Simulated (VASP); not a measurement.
Runs of VASP 6.6.1 on CsMg3. It takes space group Pmm2 (No. 25, orthorhombic). Conventional cell: a = 3.753 Å, b = 4.901 Å, c = 8.435 Å, α = 90.00°, β = 90.00°, γ = 90.00°. Cs (site symmetry mm2) has 2 Cs at 3.75 Å and 6 Mg at 4.05 to 4.09 Å as nearest neighbours. Around Mg (site symmetry mm2) lie 6 Mg at 3.15 to 3.17 Å. Around Mg (site symmetry mm2) lie 4 Mg at 3.05 to 3.15 Å. Around Mg (site symmetry mm2) lie 6 Mg at 3.05 to 3.17 Å. The cell comes from a database or a generator and needn't be the stable form of this composition.

```tsv
level	gap on the mesh (eV)	pressure (GPa)	relaxed volume (Å³/atom)	largest force (eV/Å)
r2SCAN	none	0.0	37.86	0.02
PBEsol	none	0.0	35.96	0.01
PW91	none	0.0	(c)	0.01
rev-vdW-DF2	none	0.0	36.80	0.01
optB88-vdW	none	0.0	(a)	0.01
revPBE	none	0.0	(b)	-
SCAN	none	0.0	37.72	0.02
vdW-DF-cx	none	0.0	36.43	0.02
```

Alike in all rows: task relaxation of cell and atoms; potentials or basis VASP PAW PBE potentials, release 64 (Cs_sv, Mg); no spin polarisation; cell relaxed; k mesh 5 × 5 × 3; cutoff (eV) 600; smearing fermi-dirac 0.05 eV.

Question: Fill in the values left out.

Answer: (a) 37.32; (b) 39.83; (c) 37.97.

Caveats: the PAW data sets were made with another functional, which shifts forces and pressure a little.

A k mesh can miss the band edges, and the runs leave out spin-orbit coupling on Cs.

A gap of «none» marks a metal or a gap under the smearing width.

Runs at the PBE level aren't shown here.

Cost: 8 timed runs behind this (inputs of 4 atoms) took 92 s to 16 min of wall time each (median 7.4 min), on one MPI rank of Intel Xeon 6975P-C (Granite Rapids). For example: revPBE cell relaxation, 92 s; PW91 cell relaxation, 2.7 min; r2SCAN cell relaxation, 7.2 min; SCAN cell relaxation, 7.6 min; vdW-DF-cx cell relaxation, 16 min; optB88-vdW cell relaxation, 16 min. This isn't a like-for-like benchmark. The hosts were shared, so the times are rough.
